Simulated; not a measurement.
The system is Ta2O5.

```xyz
7
Lattice="3.6770 0.0000 0.0000 0.0000 3.8970 0.0000 0.0000 0.0000 6.2170" Properties=species:S:1:pos:R:3 pbc="T T T"
Ta    0.0000    0.0000    0.0000
Ta    1.8385    0.0000    3.1085
O     0.0000    1.9485    0.0000
O     1.8385    0.0000    0.0000
O     1.8385    1.9485    3.1085
O     0.0000    0.0000    4.2338
O     0.0000    0.0000    1.9832
```

| Property | Result |
| --- | --- |
| Program | unnamed code |
| Task | relaxation of cell and atoms |
| Functional | RPBE |
| Potentials or basis | built-in PAW |
| Cutoff | 420 eV (not typed: the program's choice for these potentials) |
| k mesh | 7 × 7 × 5 |
| Occupations | fermi-dirac, width 0.05 eV |
| Spin | no spin polarisation |

At the start: volume 12.73 Å³/atom.

Problem. How do energy, volume and symmetry change on relaxing?

Solution. It ends after 9 steps and the volume is 13.63 Å³/atom (+7.1 %); space group Pmmm (No. 47, to 0.05 Å).

The path:
```
step  energy change (eV)  largest force (eV/Å)  volume (Å³)
   1              0.0000                0.8697        89.09
   2             -0.3018                0.6625        95.10
   3             -0.3202                0.1125        94.95
   4             -0.3239                0.0058        94.90
   5             -0.3238                0.0008        94.95
   6             -0.3616                0.0018        94.95
   7             -0.3618                0.0042        95.32
   8             -0.3616                0.0001        95.39
   9             -0.3632                0.0000        95.39
```

Final structure:
```xyz
7
Lattice="3.7069 0.0000 0.0000 0.0000 3.9015 0.0000 0.0000 0.0000 6.5960" Properties=species:S:1:pos:R:3 pbc="T T T"
Ta    0.0000    0.0000    0.0000
Ta    1.8534    0.0000    3.2980
O     0.0000    1.9508    0.0000
O     1.8534    0.0000    0.0000
O     1.8534    1.9508    3.2980
O     0.0000    0.0000    4.4844
O     0.0000    0.0000    2.1116
```

Caveat: the plane-wave basis is chosen anew once the cell has moved, so the energies of steps on either side of that aren't comparable; the pressure holds a Pulay correction of +0.6 GPa for the finite cutoff; the PAW data sets come from PBE, with cores solved anew for the run's functional, which leaves a small shift of forces and pressure.

Run time: the RPBE cell relaxation behind this (7 atoms in its input) needed 27 s of wall time on 4 threads of Arm Neoverse V1, with a peak memory of 0.48 GiB. Launch command: `dft run input.yaml --threads 4 --pin off --max-ram 11264MiB --backend cpu --events-out ev --progress --plain --runs-dir out`. The host was shared, and the program was a development build.
